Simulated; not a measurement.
Nb₂O₅ (C2/m) from a database of computed structures, relaxed with r2SCAN. Around Nb lie 6 O at 1.77–2.21 Å; around O lie 2 Nb at 1.77–2.21 Å; around O lie 2 Nb at 1.90 Å; around O lie 3 Nb at 1.99–2.20 Å.

Space group C2/m (No. 12). a = 12.895 Å, b = 3.824 Å, c = 3.983 Å, α = 90.00°, β = 90.70°, γ = 90.00°

| atom | site | symmetry | x | y | z |
| --- | --- | --- | --- | --- | --- |
| Nb | 4i | m | 0.3536 | 0.5000 | 0.9335 |
| O | 4i | m | 0.3512 | 0.5000 | 0.4879 |
| O | 2a | 2/m | 0.0000 | 0.0000 | 0.0000 |
| O | 4i | m | 0.1848 | 0.5000 | 0.0040 |

4 runs of a PAW code on this cell differ in the functional (and in the settings that go with it). Levels are in eV from each run's valence top; v1 is the last filled band, c1 the first empty one.

Run A, mean stress -2.9 GPa (compression positive):

| point | v4 | v3 | v2 | v1 | c1 | c2 |
| --- | --- | --- | --- | --- | --- | --- |
| Γ | -1.25 | -1.18 | -0.97 | -0.82 | 3.98 | 4.32 |
| C | -1.25 | -1.14 | -1.13 | -0.99 | 4.24 | 4.41 |
| Y₂ | -1.29 | -1.25 | -1.15 | -0.92 | 3.72 | 4.32 |
| M₂ | -1.62 | -1.55 | -1.12 | -0.13 | 4.97 | 6.33 |

Run B, mean stress 0.0 GPa (compression positive):

| point | v4 | v3 | v2 | v1 | c1 | c2 |
| --- | --- | --- | --- | --- | --- | --- |
| Γ | -1.21 | -1.08 | -0.95 | -0.76 | 2.97 | 3.32 |
| C | -1.19 | -1.06 | -1.05 | -0.95 | 3.24 | 3.34 |
| Y₂ | -1.22 | -1.21 | -1.05 | -0.85 | 2.73 | 3.33 |
| M₂ | -1.50 | -1.50 | -1.05 | -0.13 | 3.87 | 5.14 |

Run C, mean stress -2.9 GPa (compression positive):

| point | v4 | v3 | v2 | v1 | c1 | c2 |
| --- | --- | --- | --- | --- | --- | --- |
| Γ | -1.24 | -1.18 | -0.97 | -0.81 | 4.74 | 5.08 |
| C | -1.25 | -1.13 | -1.13 | -0.98 | 5.00 | 5.18 |
| Y₂ | -1.29 | -1.24 | -1.14 | -0.91 | 4.48 | 5.08 |
| M₂ | -1.63 | -1.55 | -1.12 | -0.13 | 5.74 | 7.12 |

Run D, mean stress +3.8 GPa (compression positive):

| point | v4 | v3 | v2 | v1 | c1 | c2 |
| --- | --- | --- | --- | --- | --- | --- |
| Γ | -1.21 | -1.03 | -0.94 | -0.71 | 2.57 | 2.92 |
| C | -1.17 | -1.03 | -1.00 | -0.92 | 2.84 | 2.95 |
| Y₂ | -1.20 | -1.17 | -1.00 | -0.81 | 2.33 | 2.94 |
| M₂ | -1.49 | -1.44 | -1.03 | -0.13 | 3.45 | 4.71 |

Problem. Match the runs to PBE, r2SCAN, HSE06, PBE0.

Solution. A is HSE06, B is r2SCAN, C is PBE0, D is PBE. In order of the gap: PBE 2.33, r2SCAN 2.73, HSE06 3.72, PBE0 4.48 eV. The stress vanishes for r2SCAN, which relaxed the cell.

Calculated for a static, non-magnetic cell.

Spin-orbit coupling is left out.

The stress of a hybrid is loosely converged in these runs.

The meshes of the hybrids are coarse, so their gaps aren't converged to the digits shown.

Wall-clock times with 7 atoms in the input: PBE band structure, 9.3 s; r2SCAN single point, 16 s; PBE relaxation, 29 s; r2SCAN relaxation, 46 s; HSE06 single point, 96 s; PBE0 single point, 1.7 min. They ran on 4 threads of Arm Neoverse V1. Launch command: `dft run input.yaml --threads 4 --pin off --max-ram 6451MiB --backend cpu --events-out ev --progress --plain --runs-dir out`. The times give a sense of scale, and aren't a controlled comparison. The hosts were shared with other jobs. The program was a development build.
